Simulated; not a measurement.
# TiOs: atoms shaken at random, then relaxed with the cell

Theory: DFT, r2SCAN, all-electron LAPW, scalar-relativistic.

Command: `dft run input.yaml --threads 1 --pin off --max-ram 2048MiB --backend cpu --events-out ev --progress --plain --runs-dir out` The run took 7.5 min on 1 thread of AMD EPYC 7R43 64-Core Processor (Zen 3), on a shared host, peak memory 0.75 GiB.

```yaml
crystal:
  lattice:
    - [3.08, 0.0, 0.0]
    - [0.0, 3.08, 0.0]
    - [0.0, 0.0, 3.08]
  atoms:
    - { symbol: Ti, position: [0.51405897, 0.49034822, 0.49332252] }
    - { symbol: Os, position: [-0.00136967, -0.00206745, 0.00312534] }
kpoints:
  mp_grid: { grid: [7, 7, 7] }
scf:
  occupations: { method: fermi_dirac, width: 0.05 }
hamiltonian:
  xc: r2scan
  pseudopotentials: { kind: all_electron, lapw: { basis_error: 0.001 } }
output:
  forces: true
  stress: true
relax:
  f_tol: 0.01
  max_steps: 80
  cell: {}
```

Spin–orbit coupling is left out, though it moves levels of the heavy atoms by tenths of an eV or more.

The geometry is COD entry 1537945, unchecked; take it as a test cell. The listed cell was then made from it by scaling, straining or moving an atom.

Each frame lists the cell vectors (Å), then Cartesian positions (Å) and forces (eV/Å). Free energies count from the first step, -492719.2094 eV.

The walk took 5 evaluations in all; steps that aren't listed are left out.

Step 1: E = 0.0 meV, P = 0.90 GPa

```
cell 3.0800 0.0000 0.0000 0.0000 3.0800 0.0000 0.0000 0.0000 3.0800
Ti    1.5833    1.5103    1.5194    -0.335   0.164   0.213
Os   -0.0042   -0.0064    0.0096     0.335  -0.164  -0.213
```

Step 2: E = -12.6 meV, P = -0.47 GPa

```
cell 3.0843 0.0024 0.0031 0.0024 3.0842 -0.0015 0.0031 -0.0015 3.0842
Ti    1.5686    1.5224    1.5348    -0.056   0.029   0.037
Os    0.0154   -0.0160   -0.0028     0.056  -0.029  -0.037
```

Step 3: E = -12.8 meV, P = 0.96 GPa

```
cell 3.0787 0.0004 0.0006 0.0004 3.0787 -0.0003 0.0006 -0.0003 3.0787
Ti    1.5585    1.5218    1.5346     0.012  -0.006  -0.007
Os    0.0204   -0.0184   -0.0060    -0.012   0.006   0.007
```

**Question.** How does the relaxation end?

**Answer.** It converges, with a = 3.082 Å, b = 3.082 Å, c = 3.082 Å, α = 90.00°, β = 90.00°, γ = 90.00° (conventional cell, space group Pm-3m). The last solve (on a basis chosen afresh for the final cell, so its energy is not quite comparable) gives E = -13.1 meV, P = 0.00 GPa:
```
cell 3.0824 0.0000 0.0001 0.0000 3.0823 0.0000 0.0001 0.0000 3.0824
Ti    1.5608    1.5231    1.5357     0.000   0.000   0.000
Os    0.0196   -0.0181   -0.0055     0.000   0.000   0.000
```
